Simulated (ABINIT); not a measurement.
Here is an ABINIT 10.8.3 (patched build) calculation.

File run.abi:

```
pp_dirpath "./"
pseudos "14_Si_4_1.9_1.9_pbe_n_v1.0.psp8, 06_C_4_1.2_1.2_pbe_n_v1.0.psp8"

acell 3.0815713524 3.0815713524 3.0815713524 Angstrom
rprim
     0.0000000000     0.7071067812     0.7071067812
     0.7071067812     0.0000000000     0.7071067812
     0.7071067812     0.7071067812     0.0000000000
ntypat 2
znucl 14 6
natom 2
typat 1 2
xred
     0.0000000000     0.0000000000     0.0000000000
     0.7500000000     0.7500000000     0.7500000000

ecut 30.0

kptopt 1
ngkpt 8 8 8
nshiftk 1
shiftk 0.0 0.0 0.0

ixc 42
fockdownsampling 2 2 2

nband 6
occopt 1

nstep 60
diemac 6.0
toldfe 1.0e-7

iomode 3
prtwf 0
prteig 0
prtebands 0
enunit 1
prtden 1
prtvha 1
prtvclmb 1
prtpot 1
prtelf 1
```

Potentials or basis: SPMS NC PBE v1.0.

Command:

```bash
$ mpirun --bind-to none -np 4 abinit run.abi > log 2>&1
```

Problem. What does it give for the band gap on the k mesh?

Solution. 3.59 eV, indirect (least direct gap 7.22 eV).

**Experimental background.**

“Insight into the structural, elastic and electronic properties of a new orthorhombic 6O-SiC polytype”, 2020, pmc:7200658 quotes, for a bulk crystal of SiC: band gap 2.4 eV (indirect).

Against the measured gap of SiC, 2.4 eV (indirect; quoted in “Insight into the structural, elastic and electronic properties of a new orthorhombic 6O-SiC polytype”, 2020, pmc:7200658), the calculated 3.59 eV is off by +1.19 eV. The value is that of PBE0-1/3 on a finite k mesh, which can miss the band edges, without temperature or zero-point motion.

Run time: the PBE0-1/3 single point behind this (2 atoms in its input) took 8.1 min on 4 MPI ranks of Arm Neoverse V1. The host was shared with other jobs, which can slow a run.
